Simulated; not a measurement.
# W: equation of state

How stiff is W, and at what volume does the pressure vanish? The cell is scaled evenly, atoms carried along, and solved with LAPW, PAW and all-electron datasets made for the crystal.

Program: an electronic-structure code. Level of theory: DFT r²SCAN, scalar-relativistic. These are calculated values, not measurements.

**1. The structure to begin with**

It takes space group Im-3m (No. 229, cubic). Conventional cell: a = 3.170 Å, b = 3.170 Å, c = 3.170 Å, α = 90.00°, β = 90.00°, γ = 90.00°. W (site symmetry m-3m) is surrounded by 8 W at 2.75 Å.

Coordinates:

```cif
data_structure
_symmetry_space_group_name_H-M 'Im-3m'
_symmetry_Int_Tables_number 229
_cell_length_a 3.1703
_cell_length_b 3.1703
_cell_length_c 3.1703
_cell_angle_alpha 90.000
_cell_angle_beta 90.000
_cell_angle_gamma 90.000
_cell_volume 31.86
loop_
_atom_site_label
_atom_site_type_symbol
_atom_site_symmetry_multiplicity
_atom_site_Wyckoff_symbol
_atom_site_fract_x
_atom_site_fract_y
_atom_site_fract_z
_atom_site_occupancy
W1 W 2 a 0.00000 0.00000 0.00000 1
```

The file gives the conventional cell by its symmetry; the runs use the cell typed in the input.

Structure from a Materials Project entry, not relaxed further.

**2. Volume × 0.96, LAPW**

File input.yaml:

```yaml
crystal:
  lattice:
    - [-1.5637341028, 1.5637341028, 1.5637341028]
    - [1.5637341028, -1.5637341028, 1.5637341028]
    - [1.5637341028, 1.5637341028, -1.5637341028]
  atoms:
    - { symbol: W, position: [0.0, 0.0, 0.0] }
kpoints:
  mp_grid: { grid: [16, 16, 16] }
scf:
  occupations: { method: fermi_dirac, width: 0.03 }
hamiltonian:
  xc: r2scan
  pseudopotentials: { kind: all_electron, lapw: { basis_error: 0.001 } }
output:
  forces: true
  stress: true
  eigenvalues: true
```

**3. Volume × 0.96, PAW**

input.yaml: that of step 2 with these lines changed.

```diff
@@ -13,3 +13,3 @@
   xc: r2scan
-  pseudopotentials: { kind: all_electron, lapw: { basis_error: 0.001 } }
+  pseudopotentials: { kind: paw }
 output:
@@ -18 +18,2 @@
   eigenvalues: true
+  efg: { contact_densities: true }
```

**4. Volume × 0.96, crystal datasets**

input.yaml: that of step 3 with these lines changed.

```diff
@@ -13,3 +13,3 @@
   xc: r2scan
-  pseudopotentials: { kind: paw }
+  pseudopotentials: { kind: all_electron, datasets: crystal }
 output:
```

**5. Volume × 0.98, LAPW**

File input.yaml:

```yaml
crystal:
  lattice:
    - [-1.5745188167, 1.5745188167, 1.5745188167]
    - [1.5745188167, -1.5745188167, 1.5745188167]
    - [1.5745188167, 1.5745188167, -1.5745188167]
  atoms:
    - { symbol: W, position: [0.0, 0.0, 0.0] }
kpoints:
  mp_grid: { grid: [16, 16, 16] }
scf:
  occupations: { method: fermi_dirac, width: 0.03 }
hamiltonian:
  xc: r2scan
  pseudopotentials: { kind: all_electron, lapw: { basis_error: 0.001 } }
output:
  forces: true
  stress: true
  eigenvalues: true
```

**6. Volume × 0.98, PAW**

input.yaml: that of step 5 with these lines changed.

```diff
@@ -13,3 +13,3 @@
   xc: r2scan
-  pseudopotentials: { kind: all_electron, lapw: { basis_error: 0.001 } }
+  pseudopotentials: { kind: paw }
 output:
@@ -18 +18,2 @@
   eigenvalues: true
+  efg: { contact_densities: true }
```

**7. Volume × 1.02, LAPW**

File input.yaml:

```yaml
crystal:
  lattice:
    - [-1.5956558197, 1.5956558197, 1.5956558197]
    - [1.5956558197, -1.5956558197, 1.5956558197]
    - [1.5956558197, 1.5956558197, -1.5956558197]
  atoms:
    - { symbol: W, position: [0.0, 0.0, 0.0] }
kpoints:
  mp_grid: { grid: [16, 16, 16] }
scf:
  occupations: { method: fermi_dirac, width: 0.03 }
hamiltonian:
  xc: r2scan
  pseudopotentials: { kind: all_electron, lapw: { basis_error: 0.001 } }
output:
  forces: true
  stress: true
  eigenvalues: true
```

**8. Volume × 1.02, PAW**

input.yaml: that of step 7 with these lines changed.

```diff
@@ -13,3 +13,3 @@
   xc: r2scan
-  pseudopotentials: { kind: all_electron, lapw: { basis_error: 0.001 } }
+  pseudopotentials: { kind: paw }
 output:
@@ -18 +18,2 @@
   eigenvalues: true
+  efg: { contact_densities: true }
```

**9. Volume × 1.04, LAPW**

File input.yaml:

```yaml
crystal:
  lattice:
    - [-1.6060175114, 1.6060175114, 1.6060175114]
    - [1.6060175114, -1.6060175114, 1.6060175114]
    - [1.6060175114, 1.6060175114, -1.6060175114]
  atoms:
    - { symbol: W, position: [0.0, 0.0, 0.0] }
kpoints:
  mp_grid: { grid: [16, 16, 16] }
scf:
  occupations: { method: fermi_dirac, width: 0.03 }
hamiltonian:
  xc: r2scan
  pseudopotentials: { kind: all_electron, lapw: { basis_error: 0.001 } }
output:
  forces: true
  stress: true
  eigenvalues: true
```

**10. Volume × 1.04, PAW**

input.yaml: that of step 9 with these lines changed.

```diff
@@ -13,3 +13,3 @@
   xc: r2scan
-  pseudopotentials: { kind: all_electron, lapw: { basis_error: 0.001 } }
+  pseudopotentials: { kind: paw }
 output:
@@ -18 +18,2 @@
   eigenvalues: true
+  efg: { contact_densities: true }
```

**11. Volume × 1.04, crystal datasets**

input.yaml: that of step 10 with these lines changed.

```diff
@@ -13,3 +13,3 @@
   xc: r2scan
-  pseudopotentials: { kind: paw }
+  pseudopotentials: { kind: all_electron, datasets: crystal }
 output:
```

(Steps that only read results are left out.)

Q: Predict the outcome of this session. Wanted: equilibrium volume; bulk modulus (for each run or level that gives them).

As calculated:

| quantity | value |
| --- | --- |
| equilibrium volume (LAPW) | 15.906 Å³/atom |
| bulk modulus (LAPW) | 310 GPa |
| its pressure derivative (LAPW) | 4.1 |
| equilibrium volume (PAW) | 15.903 Å³/atom |
| bulk modulus (PAW) | 312 GPa |
| its pressure derivative (PAW) | 4.2 |

What this shows: By LAPW, the pressure vanishes at 15.91 Å³/atom (-0.2 % from the starting cell) and the bulk modulus there is 310 GPa (Birch-Murnaghan, third order). PAW's volume lies -0.02 % and its modulus +0.5 % from LAPW's. No thermal or zero-point expansion is included. Spin-orbit coupling is left out, though the cell holds W; in elements this heavy it can shift bands and gaps by tenths of an eV.

Run times: 13 timed runs behind this took 2.6 to 17 s of wall time each (median 12 s), on one thread (processor not recorded). The program was a development build.
